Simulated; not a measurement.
MoH, space group P6_3/mmc: an equation of state with a fit, run with the program's Python interface.

The script, `moh.py`:
```python
"""Energy against volume for MoH, with a fit."""

import warnings

import dft
import numpy as np
from scipy.optimize import curve_fit

vectors0 = np.array([
    [2.928978, 0.0, 0.0],
    [-1.464489, 2.536569, 0.0],
    [0.0, 0.0, 5.139776],
])
sites = [
    ("H", (1 / 3, 2 / 3, 0.25)),
    ("H", (2 / 3, 1 / 3, 0.75)),
    ("Mo", (0.0, 0.0, 0.0)),
    ("Mo", (0.0, 0.0, 0.5)),
]


def make_crystal(cell):
    crystal = dft.Crystal(lattice=dft.Lattice.of(cell))
    for symbol, position in sites:
        crystal = crystal.atom(symbol, position)
    return crystal

def vinet(v, e0, v0, b0, b1):
    eta = (v / v0) ** (1 / 3)
    return e0 + 2 * b0 * v0 / (b1 - 1) ** 2 * (2 - (5 + 3 * b1 * (eta - 1) - 3 * eta) * np.exp(-1.5 * (b1 - 1) * (eta - 1)))


def main() -> None:
    warnings.simplefilter("ignore", dft.DeckWarning)

    # uniform scaling of the cell
    volumes, energies = [], []
    for scale in np.linspace(0.94, 1.06, 7):
        cell = vectors0 * scale ** (1 / 3)
        base = make_crystal(cell).calculation()
        base = base.occupations("cold").functional("PBEsol")
        base = base.basis(510).kpoints(9, 9, 5)
        r = base.run(threads=1, pin="off").report
        volumes.append(abs(np.linalg.det(cell)) / len(sites))
        energies.append(r["free_energy_ev"] / len(sites))
        print(f"V = {volumes[-1]:8.4f} A^3/atom  F = {energies[-1]:.5f} eV/atom")

    guess = (min(energies), volumes[int(np.argmin(energies))], 0.5, 4.5)
    (e0, v0, b0, b1), _ = curve_fit(vinet, np.array(volumes), np.array(energies), p0=guess, maxfev=20000)
    print(f"Vinet fit: V0 = {v0:.4f} A^3/atom, B0 = {160.21766 * b0:.1f} GPa, B1 = {b1:.2f}")
    print("largest residual", round(1000 * float(np.abs(vinet(np.array(volumes), e0, v0, b0, b1) - energies).max()), 3), "meV/atom")


if __name__ == "__main__":
    main()
```

From its runs, with one value withheld:

| V (Å³/atom) | F less the lowest row shown (meV/atom) |
| --- | --- |
| 8.974 | ? |
| 9.165 | 0.00 |
| 9.356 | 4.56 |
| 9.547 | 14.06 |
| 9.737 | 28.00 |
| 9.928 | 45.90 |
| 10.119 | 67.34 |

What is the missing energy at 8.974 Å³ an atom?

A third-order Birch-Murnaghan fit, E = E0 + (9 V0 B0 / 16) [(t - 1)³ B' + (t - 1)² (6 - 4t)] with t = (V0/V)^(2/3), through the 6 rows shown gives V0 = 9.101 Å³, B0 = 229.4 GPa, B' = 4.31 and E0 = -0.32 meV. At V = 8.974 Å³, t = 1.00939, and the fit extrapolates to 0.98 meV. The run gave 0.96 meV, a miss of 0.01 meV.

What to keep in mind:
- The run is spin-unpolarised.
- Shape and fractional positions are held along the curve, so the bulk modulus is an upper value where they are free to relax, by a factor of two or more in layered or hydrogen-bonded cells.
- For a metal this k-point mesh is coarse: on a finer one energies can move by several to tens of meV an atom and pressures by half a GPa or more, differences at one mesh by less.
- This cell is a computed structure, which may not be the phase found in nature.
- Hardware and time: 9.7 s on 1 thread of Arm Neoverse V1, on a shared host, peak memory 0.42 GiB.
